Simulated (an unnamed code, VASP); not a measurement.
# Cd4Te3Se (CdSe0.19Te0.81, zincblende) in two plane-wave programs, part 2 of 2

Aim: how closely do two programs agree when they are given the same cell, functional and k mesh? The cell is invented: As first built, before any earlier steps moved the atoms or strained the cell (in the runner's words): 1x1x1 conventional cells of the CdTe type (8 atoms: 1 Se, 4 Cd, 3 Te); Te/Se share their sites, the best of 600 random draws by like-pair counts in two shells; start lattice by linear mixing of the end members' cells; atoms moved at random by 0.02 A. It may not be a known or stable phase. The cell is taken from a series of runs on this material, whose earlier steps may have relaxed, scaled, displaced or heated it; both programs get it as it stands.

VASP 6.6.1 and the unnamed code.

So far: The structure; the unnamed code: single point, HSE06.

## 3. VASP: single point, HSE06

Level of this step: HSE06; plane waves and PAW (Se, Cd, Te); invented cell (VASP).

The same cell, functional, mesh and smearing now go to VASP, with its own data sets.

Lines of VASP's logs that name or quote its potential files are left out.

The run reads the wave functions of an earlier VASP run, which isn't shown here.

Contents of INCAR:

```
SYSTEM = Cd4Te3Se
PREC = Accurate
ENCUT = 400
EDIFF = 1E-06
NELM = 100
ISMEAR = -1
SIGMA = 0.01
LREAL = .FALSE.
ALGO = Normal
LHFCALC = .TRUE.
AEXX = 0.25
GGA = PE
HFSCREEN = 0.208
LASPH = .TRUE.
NBANDS = 44
PRECFOCK = Fast
LORBIT = 11
LWAVE = .FALSE.
LCHARG = .FALSE.
NCORE = 8
ISIF = 2
```

Contents of POSCAR:

```
Cd4Te3Se
1.0
    6.5160200000      0.0012300000      0.0019100000
    0.0012300000      6.5108900000      0.0013500000
    0.0019100000      0.0013500000      6.5167000000
Se Cd Te
1 4 3
Direct
    0.2487300000      0.2505300000      0.7502200000
    0.0076400000      0.0091900000      0.9920300000
    0.0073300000      0.4921200000      0.5088900000
    0.4902900000      0.0091100000      0.5090600000
    0.4901800000      0.4915500000      0.9913900000
    0.2492600000      0.7504800000      0.2503500000
    0.7488700000      0.2506700000      0.2504500000
    0.7489900000      0.7507100000      0.7506300000
```

Contents of KPOINTS:

```
Automatic mesh
0
Gamma
2 2 2
0 0 0
```

The projector-augmented-wave data sets are Se, Cd and Te (PBE family, release 64).

Command:

```
> mpirun -np 8 vasp_std
```

Numbers of over 12 decimals in the logs are rounded to 6 here.

Log:

```text
[banner, memory and clock lines left out]
running    8 mpi-ranks, on    1 nodes
 distrk:  each k-point on    8 cores,    1 groups
 distr:  one band on    8 cores,    1 groups

 POSCAR found type information on POSCAR SeCdTe
 POSCAR found :  3 types and       8 ions
|                                                                             |
|           W    W    AA    RRRRR   N    N  II  N    N   GGGG   !!!           |
|           W    W   A  A   R    R  NN   N  II  NN   N  G    G  !!!           |
|           W    W  A    A  R    R  N N  N  II  N N  N  G       !!!           |
|           W WW W  AAAAAA  RRRRR   N  N N  II  N  N N  G  GGG   !            |
|           WW  WW  A    A  R   R   N   NN  II  N   NN  G    G                |
|           W    W  A    A  R    R  N    N  II  N    N   GGGG   !!!           |
|                                                                             |
|     For optimal performance we recommend to set                             |
|       NCORE = 2 up to number-of-cores-per-socket                            |
|     NCORE specifies how many cores store one orbital (NPAR=cpu/NCORE).      |
|     This setting can greatly improve the performance of VASP for DFT.       |
|     The default, NCORE=1 might be grossly inefficient on modern             |
|     multi-core architectures or massively parallel machines. Do your        |
|     Unfortunately you need to use the default for GW and RPA                |
|     calculations (for HF NCORE is supported but not extensively tested      |
|     yet).                                                                   |
|                                                                             |

 LDA part: xc-table for (Slater+PW92), standard interpolation
 found WAVECAR, reading the header
 POSCAR, INCAR and KPOINTS ok, starting setup
 FFT: planning ... GRIDC
 FFT: planning ... GRID_SOFT
 FFT: planning ... GRID
 reading WAVECAR
 the WAVECAR file was read successfully
 initial charge from wavefunction
 entering main loop
       N       E                     dE             d eps       ncg     rms          rms(c)
DAV:   1    -0.246355957961E+02   -0.24636E+02   -0.41694E+00   704   0.104E+01    0.157E+01
DAV:   2    -0.246669476549E+02   -0.31352E-01   -0.22944E-01   744   0.332E+00    0.105E+01
DAV:   3    -0.246624165880E+02    0.45311E-02   -0.17451E-02   860   0.936E-01    0.663E+00
DAV:   4    -0.246610496252E+02    0.13670E-02   -0.19483E-03   792   0.267E-01    0.400E+00
DAV:   5    -0.246607037072E+02    0.34592E-03   -0.45433E-04   728   0.102E-01    0.240E+00
DAV:   6    -0.246606104998E+02    0.93207E-04   -0.93019E-05   760   0.479E-02    0.144E+00
DAV:   7    -0.246605822655E+02    0.28234E-04   -0.20566E-05   736   0.240E-02    0.858E-01
DAV:   8    -0.246605755338E+02    0.67316E-05   -0.62913E-06   648   0.131E-02    0.512E-01
DAV:   9    -0.246605749056E+02    0.62820E-06   -0.20605E-06   540   0.754E-03
   1 F= -.24660575E+02 E0= -.24660575E+02  d E =-.116501E-10
```

From OUTCAR (step 3):

```text
ion  position               nearest neighbor table
   1  0.249  0.251  0.750-   5 2.72   4 2.72   2 2.72   3 2.72
   2  0.008  0.009  0.992-   1 2.72   7 2.85   6 2.85   8 2.86
   3  0.007  0.492  0.509-   1 2.72   8 2.85   6 2.85   7 2.86
   4  0.490  0.009  0.509-   1 2.72   8 2.85   7 2.85   6 2.86
   5  0.490  0.492  0.991-   1 2.72   8 2.85   7 2.85   6 2.86
   6  0.249  0.750  0.250-   2 2.85   3 2.85   5 2.86   4 2.86
   7  0.749  0.251  0.250-   2 2.85   4 2.85   5 2.85   3 2.86
   8  0.749  0.751  0.751-   3 2.85   4 2.85   5 2.85   2 2.86

  LATTYP: Found a triclinic cell.
 ALAT       =     9.2096776476
 B/A-ratio  =     0.7069617966
 C/A-ratio  =     1.0003415871
 COS(alpha) =     0.0000260724
 COS(beta)  =     0.5001369991
 COS(gamma) =     0.7066945381

 Subroutine GETGRP returns: Found  1 space group operations
 (whereof  1 operations were pure point group operations)

The static configuration has the point symmetry C_1 .

 Found      8 irreducible k-points:

   k-points           NKPTS =      8   k-points in BZ     NKDIM =      8   number of bands    NBANDS=     44

   dimension x,y,z NGX =    48 NGY =   42 NGZ =   48
   dimension x,y,z NGXF=    96 NGYF=   84 NGZF=   96

   ENCUT  =  400.0 eV  29.40 Ry    5.42 a.u.  10.63 10.62 10.63*2*pi/ulx,y,z

   NELECT =      72.0000    total number of electrons

 k-points in reciprocal lattice and weights: Automatic mesh
   0.00000000  0.00000000  0.00000000       0.125
   0.50000000 -0.00000000  0.00000000       0.125
   0.00000000  0.50000000  0.00000000       0.125
   0.50000000  0.50000000 -0.00000000       0.125
   0.00000000  0.00000000  0.50000000       0.125
   0.50000000  0.00000000  0.50000000       0.125
   0.00000000  0.50000000  0.50000000       0.125
   0.50000000  0.50000000  0.50000000       0.125

  exchange ACFDT corr.  =         0.00000000  see jH, gK, PRB 81, 115126

 average (electrostatic) potential at core
       1 -52.3048       2 -33.2559       3 -33.2558       4 -33.2560       5 -33.2565
       6 -88.0517       7 -88.0519       8 -88.0520

 E-fermi :   1.2843

 k-point     1 :       0.0000    0.0000    0.0000
  band No.  band energies     occupation
    ...
     32      -0.6541      2.00000
     33      -0.6525      2.00000
     34       1.0466      2.00000
     35       1.0498      2.00000
     36       1.0515      2.00000
     37       2.3293      0.00000
     38       4.5012      0.00000
     39       4.5025      0.00000
     40       4.7101      0.00000
     41       4.7407      0.00000
    ...

 k-point     2 :       0.5000   -0.0000    0.0000
  band No.  band energies     occupation
    ...
     32      -0.9900      2.00000
     33      -0.1659      2.00000
     34      -0.1636      2.00000
     35       0.2012      2.00000
     36       0.2042      2.00000
     37       4.7592      0.00000
     38       4.8206      0.00000
     39       5.2443      0.00000
     40       5.3430      0.00000
     41       6.2058      0.00000
    ...

 k-point     3 :       0.0000    0.5000    0.0000
  band No.  band energies     occupation
    ...
     32      -0.9905      2.00000
     33      -0.1691      2.00000
     34      -0.1656      2.00000
     35       0.1983      2.00000
     36       0.2026      2.00000
     37       4.7576      0.00000
     38       4.8210      0.00000
     39       5.2411      0.00000
     40       5.3416      0.00000
     41       6.2105      0.00000
    ...

  Total       -2.1069023     -2.0797556     -2.1109388     -0.0131833     -0.0112252     -0.0217484
  in kB      -12.2096878    -12.0523703    -12.2330794     -0.0763982     -0.0650510     -0.1260338
  external PRESSURE =     -12.1650458 kB  Pullay stress =       0.0000000 kB

  energy-cutoff  :      400.00
  volume of cell :      276.47
      direct lattice vectors                 reciprocal lattice vectors
     6.516020000  0.001230000  0.001910000     0.153467933 -0.000028983 -0.000044974
     0.001230000  6.510890000  0.001350000    -0.000028983  0.153588846 -0.000031809
     0.001910000  0.001350000  6.516700000    -0.000044974 -0.000031809  0.153451920

 POSITION                                       TOTAL-FORCE (eV/Angst)
 -----------------------------------------------------------------------------------
      1.62247      1.63249      4.88977         0.001108      0.000744      0.001424
      0.05169      0.06118      6.46479        -0.013013     -0.014569      0.012479
      0.04934      3.20484      3.31696        -0.011154      0.013874     -0.013133
      3.19572      0.06060      3.31834         0.013209     -0.014021     -0.012870
      3.19652      3.20237      6.46219         0.012677      0.014695      0.013343
      1.62558      4.88694      1.63295        -0.003750      0.000454      0.000691
      4.88044      1.63334      1.63388         0.000884     -0.000676     -0.000447
      4.88279      4.88972      4.89407         0.000039     -0.000502     -0.001486
 -----------------------------------------------------------------------------------
    total drift:                               -0.000559     -0.000180      0.000362

  FREE ENERGIE OF THE ION-ELECTRON SYSTEM (eV)
  ---------------------------------------------------
  free  energy   TOTEN  =       -24.6605749056 eV

  energy  without entropy=      -24.6605749056  energy(sigma->0) =      -24.66057491

 total charge
# of ion       s       p       d       tot
------------------------------------------
    1        1.449   2.415   0.015   3.879
    2        0.418   0.279   9.579  10.276
    3        0.418   0.279   9.579  10.276
    4        0.418   0.280   9.579  10.276
    5        0.418   0.279   9.579  10.276
    6        1.305   2.219   0.017   3.540
    7        1.305   2.219   0.017   3.540
    8        1.305   2.219   0.017   3.540
--------------------------------------------------
tot          7.034  10.190  38.380  55.604

[... 3 further parts left out ...]
```

The run ends at a pressure of -1.22 GPa, with forces up to 0.024 eV/Å.

## 4. Comparison

Known differences besides the potentials themselves: exact exchange at q = 0 is treated differently, which shows on coarse meshes; VASP keeps PBE cores, the unnamed code makes them for the functional; the data sets hold 144 valence electrons in the unnamed code (on its default PAW (the set named soft_2) files) and 72 in VASP; the cutoff is 420 eV in the unnamed code and 400 eV in VASP; VASP takes a coarser grid for exact exchange (PRECFOCK = Fast). Total energies have different zeros and are not compared.

Both answers:

```
              quantity  unnamed  VASP  difference
gap on the k mesh (eV)   1.330  1.278      +0.052
```

The largest component of a force difference here is 9 meV/Å. A gap on the mesh is an upper bound, since the band edges may lie between its points.

## 5. Summary of results

| Item | Value |
| --- | --- |
| difference in gap on the k mesh (single point, HSE06) | 0.052 eV |

**Reading.** The difference in gap on the k mesh is 0.052 eV (single point, HSE06), within the 0.08 eV picked in this series as the mark of a large difference. The data sets hold unlike numbers of valence electrons (144 in the unnamed code and 72 in VASP), so part of the differences may come from the potentials. How closely two codes agree says nothing of how well the functional describes the real material.

[Lines on the potential files, build, host, timing and source positions are cut from VASP's logs without a mark.]

[Logs are printed without paths, hosts, clocks, repeated set-up lines and the standing remarks that a program may print on its own settings, such as how far it seeks lower states.]

[Hosts, paths, dates, database ids (printed as entryN), source tags and the programs' standing remarks are cut or masked in the printed files.]

[VASP runs that did not converge can be left out without a line of their own.]
